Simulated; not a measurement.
## TlF: all-electron results

```
Tl F
1.0
    -1.88550    1.88550    3.05750
     1.88550   -1.88550    3.05750
     1.88550    1.88550   -3.05750
Tl F
1 1
Direct
  0.00000 0.00000 0.00000
  0.50000 0.50000 0.00000
```

Atom numbers follow the list: Tl1, F2.

The geometry is COD entry 1542071, unchecked; take it as a test cell.

No spin–orbit coupling, which matters for the heavy atoms here.

Levels of theory: DFT, PBE, all-electron LAPW, scalar-relativistic; DFT, PBE, PAW with the program's default frozen-core files, scalar-relativistic; DFT, PBE, all-electron PAW with datasets made for the crystal, scalar-relativistic.

For LAPW: a Γ-centred 10×10×10 k mesh, Fermi–Dirac smearing of 0.02 eV, basis error target 0.25 meV/atom, no spin polarisation. PAW takes a cutoff of 420 eV at this cell. The crystal-made all-electron datasets (AE datasets) take a cutoff of 260 eV at this cell. The runs share mesh, smearing and spin set-up. Values come from LAPW unless marked.

No spin–orbit coupling: at heavy atoms the gradients can be off by tens of per cent for that reason.

```yaml
Pressure_at_this_cell: 3.41 GPa
Band_gap: 1.97 eV, direct at N (0, 0.5, 0)
Stress_xx_yy_zz_compression_positive: 5.16, 5.16, -0.09 GPa
Löwdin_charges_with_0.03_e_of_the_cell_spilling_out_of_the_atomic_basis_so_their_sizes_and_signs_hang_on_that_basis: Tl1 0.52, F2 -0.49 e
Bader_charges_from_the_PAW_run: Tl1 +0.80, F2 -0.80 e
Field_gradients_Vzz_crystal-made_datasets: Tl1 15.39 (η = 0.00), F2 -0.20 (η = 0.00) in 10²¹ V/m²
Volume_per_atom: 21.74 Å³
```

Run times: 3 timed runs behind this (inputs of 2 atoms) needed 13 to 27 s of wall time each, on one thread of Intel Xeon 6975P-C (Granite Rapids). Launch command: `dft run input.yaml --threads 1 --pin off --max-ram 2048MiB --backend cpu --events-out ev --progress --plain --runs-dir out`. The hosts were shared, so the times are rough. The program was a development build.
